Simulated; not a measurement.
**BeSe under changes of volume**

One of the cells (16.290 Å³/atom); the others are scaled copies at fixed shape and fractional positions:

```
CELL_PARAMETERS angstrom
0.00000 2.53500 2.53500
2.53500 0.00000 2.53500
2.53500 2.53500 0.00000
ATOMIC_POSITIONS crystal
Se 0.75000 0.75000 0.75000
Be 0.00000 0.00000 0.00000
```

| Quantity | Value |
| --- | --- |
| Program | unnamed code |
| Functional | PBE0 |
| Potentials or basis | built-in PAW |
| Cutoff | 420 eV (not typed: the program's choice for these potentials) |
| k mesh | 6 × 6 × 6 |
| Occupations | fermi-dirac, width 0.05 eV |
| Spin | no spin polarisation |

```csv
volume (Å³/atom),energy over the lowest point (meV/atom),pressure (GPa),gap on the mesh (eV)
15.313,52.99,10.7,3.89
15.639,33.75,8.3,3.95
15.965,19.23,6.0,4.00
16.290,9.03,4.0,4.05
16.616,?,?,?
16.942,0.00,0.5,4.14
17.268,0.53,-1.0,4.18
```

What does the run at 16.616 Å³/atom give?

Energy over the lowest point 2.73 meV/atom; pressure 2.2 GPa; gap on the mesh 4.10 eV.

Worked out: A Birch-Murnaghan fit of order 3 (a polynomial in V^(-2/3)) to the other rows has its minimum at 17.05 Å³/atom with B0 = V·E''(V) = 81 GPa and B' = 3.8. It gives 2.73 meV/atom at 16.616 Å³/atom, against the run's 2.73, and -dE/dV = 2.2 GPa, against 2.2. A straight line through the other rows of the gap, of slope 2.4 eV per unit of ln V, gives 4.09 eV, against the run's 4.10.

Energies are extrapolated to zero smearing.

Caveats: the PAW data sets come from PBE, with cores solved anew for the run's functional, which leaves a small shift of forces and pressure; the thresholds are loose for stress.

A mesh can miss the band edges. Spin-orbit coupling on Se is left out.

Time and hardware: 7 timed runs behind this (PBE0 single point; inputs of 2 atoms) needed 13 to 25 s of wall time each (median 20 s), on one NVIDIA H100 GPU, with 2 threads of AMD EPYC 7R13 (Zen 3). The hosts were shared, and the program was a development build.
